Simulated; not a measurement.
Before relaxation, 1 OsO4 a cell, tilted, over a bridge Ag-Cl site (AgCl, Fm-3m (No. 225), (1 1 0) face):

```xyz
21
Lattice="7.7932 0.0000 0.0000 0.0000 5.5107 0.0000 0.0000 0.0000 26.5908" Properties=species:S:1:pos:R:3 pbc="T T T"
Ag    1.9483    0.0000    8.0000
Ag    5.8449    0.0000    8.0000
Cl    1.9483    2.7553    8.0000
Cl    5.8449    2.7553    8.0000
Ag    3.8966    2.7553    9.9483
Ag    0.0000    2.7553    9.9483
Cl    3.8966    0.0000    9.9483
Cl    0.0000    0.0000    9.9483
Ag    5.8449    0.0000   12.0351
Ag    1.9483    0.0000   12.0351
Cl    5.8449    2.7553   11.9282
Cl    1.9483    2.7553   11.9282
Ag    0.0000    2.7553   13.7347
Ag    3.8966    2.7553   13.7347
Cl    0.0000    0.0000   13.9251
Cl    3.8966    0.0000   13.9251
Os    8.3078    3.5271   17.4904
O     7.2099    4.0400   18.7110
O     9.8803    4.1271   17.8448
O     7.7932    4.1330   15.9651
O     8.3477    1.8083   17.4407
```

Theory: DFT PBE+D3(BJ), scalar-relativistic, plane waves, PAW. Cutoff 420 eV; k points 2×3×1 on the computed 21-atom cell (Γ-centred); Gaussian smearing, width 0.05 eV; no spin polarisation. The cell repeats along c with a dipole correction in the vacuum.

Atoms 1, 2, 3, 4, 5, 6, 7, 8 (counted from 1) are held. The cell is fixed. Force threshold 0.04 eV/Å.

Question: Where does it end?

Answer: The energy falls by 0.722 eV in 27 steps, to:

```yaml
crystal:
  lattice:
    - [7.79325, 0.00000, 0.00000]
    - [0.00000, 5.51066, 0.00000]
    - [0.00000, 0.00000, 26.59084]
  atoms:
    - { symbol: Ag, position: [0.25000, 0.00000, 0.30086] }
    - { symbol: Ag, position: [0.75000, 0.00000, 0.30086] }
    - { symbol: Cl, position: [0.25000, 0.50000, 0.30086] }
    - { symbol: Cl, position: [0.75000, 0.50000, 0.30086] }
    - { symbol: Ag, position: [0.50000, 0.50000, 0.37413] }
    - { symbol: Ag, position: [0.00000, 0.50000, 0.37413] }
    - { symbol: Cl, position: [0.50000, 0.00000, 0.37413] }
    - { symbol: Cl, position: [0.00000, 0.00000, 0.37413] }
    - { symbol: Ag, position: [0.75067, 0.00489, 0.45113] }
    - { symbol: Ag, position: [0.25115, 0.00278, 0.45318] }
    - { symbol: Cl, position: [0.75000, 0.50303, 0.44826] }
    - { symbol: Cl, position: [0.25035, 0.50132, 0.44952] }
    - { symbol: Ag, position: [0.99195, 0.51619, 0.51715] }
    - { symbol: Ag, position: [0.50885, 0.51213, 0.51739] }
    - { symbol: Cl, position: [0.99810, 0.00569, 0.52200] }
    - { symbol: Cl, position: [0.50415, 0.00286, 0.52213] }
    - { symbol: Os, position: [0.24862, 0.36911, 0.63412] }
    - { symbol: O, position: [0.24893, 0.47586, 0.69456] }
    - { symbol: O, position: [0.42863, 0.47402, 0.60287] }
    - { symbol: O, position: [0.06908, 0.47563, 0.60288] }
    - { symbol: O, position: [0.24794, 0.05860, 0.63440] }
```

The end is the local minimum or symmetric point that this start leads to. The slab is only 5.8 Å thick, so the energy isn't converged with thickness.

Spin–orbit coupling is left out, which can shift energies with elements as heavy as these.

Cost: 1 run of about 45 core-minutes, on Arm Neoverse V1 (shared hosts).